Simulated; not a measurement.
## Deforming TiHg

```
Ti Hg
1.0
     3.00900    0.00000    0.00000
     0.00000    3.00900    0.00000
     0.00000    0.00000    4.04100
Ti Hg
1 1
Direct
  0.50000 0.50000 0.50000
  0.00000 0.00000 0.00000
```

Atoms are numbered in the order listed.

Conventional cell: a = 3.009 Å, b = 3.009 Å, c = 4.041 Å, α = 90.00°, β = 90.00°, γ = 90.00°. Ti (atom 1) is surrounded by 8 Hg at 2.93 Å and 4 Ti at 3.01 Å. Hg (atom 2) has 8 Ti at 2.93 Å and 4 Hg at 3.01 Å as nearest neighbours.

The geometry is COD entry 1522697, unchecked; take it as a test cell.

Spin–orbit coupling is left out, though it moves levels of the heavy atoms by tenths of an eV or more.

All numbers below come from DFT, LDA, all-electron LAPW, scalar-relativistic.

The runs use a Γ-centred 14×14×10 k mesh, Fermi–Dirac smearing of 0.08 eV, basis error target 1 meV/atom, no spin polarisation.

The unchanged cell is at -6.65 GPa.

In a metal, stresses and small energies carry noise from the k mesh.

x, y and z are the Cartesian axes of the cell as listed; fractional coordinates follow a strain, and an engineering shear is twice the off-diagonal strain component.

(1) One change gave: energy change +4 meV/atom; stress change (xx, yy, zz, yz, xz, xy) 0.13, 0.13, 0.20, 1.57, 1.57, 0.76 GPa, compression positive. Which change was it?
A. equal xy, yz and zx engineering shear strains of +1 %
B. equal xy, yz and zx engineering shear strains of +2 %
C. equal xy, yz and zx engineering shear strains of -1 %
D. equal xy, yz and zx engineering shear strains of -2 %

Results:

(1) D. For equal xy, yz and zx engineering shear strains of -1 %: energy change +1 meV/atom; stress change (xx, yy, zz, yz, xz, xy) 0.03, 0.03, 0.05, 0.76, 0.76, 0.36 GPa, compression positive. For equal xy, yz and zx engineering shear strains of +1 %: energy change under 1 meV/atom; stress change (xx, yy, zz, yz, xz, xy) 0.03, 0.03, 0.05, -0.72, -0.72, -0.32 GPa, compression positive. For equal xy, yz and zx engineering shear strains of +2 %: energy change +4 meV/atom; stress change (xx, yy, zz, yz, xz, xy) 0.12, 0.12, 0.18, -1.40, -1.40, -0.59 GPa, compression positive.

Cost: 5 timed runs behind this (inputs of 2 atoms) took 40 s to 2.3 min of wall time each (median 2.3 min), on one thread of Arm Neoverse V1 or Intel Xeon 6975P-C (Granite Rapids). Launch command: `dft run input.yaml --threads 1 --pin off --max-ram 3072MiB --backend cpu --events-out ev --progress --plain --runs-dir out`. The hosts were shared, so the times are rough. The program was a development build.
